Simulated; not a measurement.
## Zone-centre phonons of AlPt3: input and output

These are results of DFT PBEsol, scalar-relativistic, plane waves, PAW, not measurements.

It can be run as:
```bash
dft run input.yaml --threads 1 --pin off --backend cpu --events-out ev --progress --plain --runs-dir out  # memory cap (--max-ram) not shown
```

Input (bare energies are in eV):
```yaml
crystal:
  lattice:
    - [3.8758534577, 0.0, 0.0]
    - [0.0, 3.8758534577, 0.0]
    - [0.0, 0.0, 3.8758534577]
  atoms:
    - { symbol: Al, position: [0.0, 0.0, 0.0] }
    - { symbol: Pt, position: [0.0, 0.5, 0.5] }
    - { symbol: Pt, position: [0.5, 0.5, 0.0] }
    - { symbol: Pt, position: [0.5, 0.0, 0.5] }
basis:
  ecutwfc: 420
kpoints:
  mp_grid: { grid: [12, 12, 12] }
hamiltonian:
  xc: pbesol
scf:
  occupations: { method: fermi_dirac, width: 0.15 }
output:
  eigenvalues: true
phonons:
  method: dfpt
  eigenvectors: true
```

Results section of the output:
```
--- Phonons (Γ-DFPT): 3 representative perturbations + reference, on 343 of 1728 k-points (Σ response iterations 10) ---
  k mesh reduced under 8 symmetry operations, with k and −k counted as one. Each operation leaves every solved displacement unchanged or reverses it
  ASR residual: 1.139e-3 → 0.000e0 eV/Å²; symmetrization residual: 5.138e-6 eV/Å²
  ASR residual per site (eV/Å²): 4.89e-5 1.14e-3 1.14e-3 1.14e-3
  Γ frequencies (cm⁻¹): 0.00 0.00 0.00 103.22 103.22 103.22 169.74 169.74 169.74 220.66 220.66 220.66
  non-analytic LO–TO correction: not included (Born effective charges unavailable; polar crystals: no LO–TO splitting at Γ)
```

In a metal, frequencies and elastic constants depend on the k mesh and the smearing, soft modes and shear constants most. Spin–orbit coupling is left out, which can shift energies with elements as heavy as these.

Cost: the PBEsol phonon run behind this took 5.9 min on one thread (processor not recorded). The program was a development build.
